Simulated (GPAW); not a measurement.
Runs of GPAW 26.7.0 on AlIr. It takes space group Pm-3m (No. 221, cubic). The conventional cell has a = 2.995 Å, b = 2.995 Å, c = 2.995 Å, α = 90.00°, β = 90.00°, γ = 90.00°. Ir (site symmetry m-3m) is surrounded by 8 Al at 2.59 Å. Al (site symmetry m-3m) has 8 Ir at 2.59 Å as nearest neighbours. The cell comes from a database or a generator and needn't be the stable form of this composition.

```csv
task,level,potentials or basis,cell,optimizer,fmax,max steps,convergence,band path,gap on the mesh (eV),pressure (GPa),relaxed volume (Å³/atom)
relaxation of cell and atoms,PBEsol+D4,"PAW data sets generated in the run's folder for this functional, pw",relaxed,BFGS,0.02 eV/Å,60,density=1e-05 forces=0.0001,-,none,0.1,13.15
relaxation of cell and atoms,PBEsol,"PAW data sets generated in the run's folder for this functional, pw",relaxed,BFGS,0.02 eV/Å,60,density=1e-05 forces=0.0001,-,none,0.0,13.38
relaxation of cell and atoms,PBEsol+D3(BJ),"PAW data sets generated in the run's folder for this functional, pw",relaxed,BFGS,0.02 eV/Å,60,density=1e-05 forces=0.0001,-,none,0.2,(a)
band structure,LDA,"the program's PAW data sets (release 1.2.1) made for this functional, pw",as given,-,-,-,-,"GXMGRX,MR",-,-5.9,-
band structure,PBEsol,"PAW data sets generated in the run's folder for this functional, pw",as given,-,-,-,-,"GXMGRX,MR",-,(b),-
relaxation of cell and atoms,PBEsol+D3(BJ)+ATM,"PAW data sets generated in the run's folder for this functional, pw",relaxed,BFGS,0.02 eV/Å,60,density=1e-05 forces=0.0001,-,none,0.1,13.10
relaxation of cell and atoms,PBEsol+D3,"PAW data sets generated in the run's folder for this functional, pw",relaxed,BFGS,0.02 eV/Å,60,density=1e-05 forces=0.0001,-,none,0.2,13.05
```

Alike in all rows: no spin polarisation; k mesh 9 × 9 × 9; cutoff (eV) 600; smearing fermi-dirac 0.05 eV.

Q: Estimate the missing entries.

A: (a) 13.02; (b) -0.8.

Caveats: the real-space grid changes only in steps as the cell moves (some runs); pairwise dispersion overbinds metals, which lowers pressure and volume (some runs).

A k mesh can miss the band edges, and the runs leave out spin-orbit coupling on Ir.

A gap of «none» marks a metal or a gap under the smearing width.

Not every run made on this cell is shown here.

Cost: 7 timed runs behind this (inputs of 2 atoms) needed 28 to 33 s of wall time each (median 29 s), on one thread of Arm Neoverse V2. Of these: PBEsol cell relaxation, 28 s; LDA band structure, 28 s; PBEsol+D3(BJ) cell relaxation, 29 s; PBEsol+D3 cell relaxation, 29 s; PBEsol band structure, 32 s; PBEsol+D4 cell relaxation, 33 s. This isn't a like-for-like benchmark. The hosts were shared with other jobs, which can slow a run.
